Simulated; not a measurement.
# What is wrong with this input? (Ti4O5)

Someone meant to compute Ti4O5 with PBE, plane waves and PAW and wrote this input.

```yaml
crystal:
  lattice:
    - [-3.3061679222, 3.3061679222, 2.0752854791]
    - [3.3061679222, -3.3061679222, 2.0752854791]
    - [3.3061679222, 3.3061679222, -2.0752854791]
  atoms:
    - { symbol: Ti, position: [0.6086975175, 0.2165475175, 0.825245035] }
    - { symbol: Ti, position: [0.2165475175, 0.3913024825, 0.60785] }
    - { symbol: Ti, position: [0.7834524825, 0.6086975175, 0.39215] }
    - { symbol: Ti, position: [0.3913024825, 0.7834524825, 0.174754965] }
    - { symbol: O, position: [0.908870145, 0.3107496375, 0.2196197825] }
    - { symbol: O, position: [0.3107496375, 0.091129855, 0.4018794925] }
    - { symbol: O, position: [0.6892503625, 0.908870145, 0.5981205075] }
    - { symbol: O, position: [0.091129855, 0.6892503625, 0.7803802175] }
    - { symbol: O, position: [0.5, 0.5, 0.0] }
basis:
  ecutwfc: 420
kpoints:
  mp_grid: { grid: [10, 10, 10] }
hamiltonian:
  xc: PW91x
scf:
  occupations: { method: gaussian, width: 0.1 }
output:
  forces: true
  stress: true
  eigenvalues: true
```

Command:

```bash
dft run input.yaml --threads 2 --pin off --max-ram 5120MiB --backend cpu --events-out ev --progress --plain --runs-dir out
```

Output, shortened:

```text
Error: YAML parse error: error: line 21 column 7: hamiltonian.xc: unknown variant `PW91x`, expected one of `lda`, `lda-pw`, `pw92`, `pbe`, `pbesol`, `rpbe`, `revpbe`, `blyp`, `pbe0`, `revpbe0`, `b3lyp`, `b3lyp5`, `hse06`, `wpbeh`, `hiss`, `lc_wpbe`, `cam_b3lyp`, `hf`, `r2scan`, `r2scanh`, `r2scan0`, `r2scan50`
  --> <input>:21:7
   |
19 |   mp_grid: { grid: [10, 10, 10] }
20 | hamiltonian:
21 |   xc: PW91x
   |       ^ hamiltonian.xc: unknown variant `PW91x`, expected one of `lda`, `lda-pw`, `pw92`, `pbe`, `pbesol`, `rpbe`, `revpbe`, `blyp`, `pbe0`, `revpbe0`, `b3lyp`, `b3lyp5`, `hse06`, `wpbeh`, `hiss`, `lc_wpbe`, `cam_b3lyp`, `hf`, `r2scan`, `r2scanh`, `r2scan0`, `r2scan50`
22 | scf:
23 |   occupations: { method: gaussian, width: 0.1 }
   |
```

Question: Which fault does the input hold?
A. Fixed occupations on a metal
B. A functional's name that the program doesn't know
C. A relaxation cut at too few steps
D. A Hubbard U on a shell that the atom lacks
E. Cartesian positions typed as fractional ones

Answer: B. The name isn't in the program's list. The cure is a listed name.

Mended input, as a difference:

```diff
 hamiltonian:
-  xc: PW91x
+  xc: pbe
```

Result of the mended run: no gap, a pressure of 2.58 GPa.

The mended run took 75 s on 2 threads of Intel(R) Xeon(R) Processor @ 2.50GHz (Skylake/Cascade Lake), on a shared host, peak memory 0.69 GiB.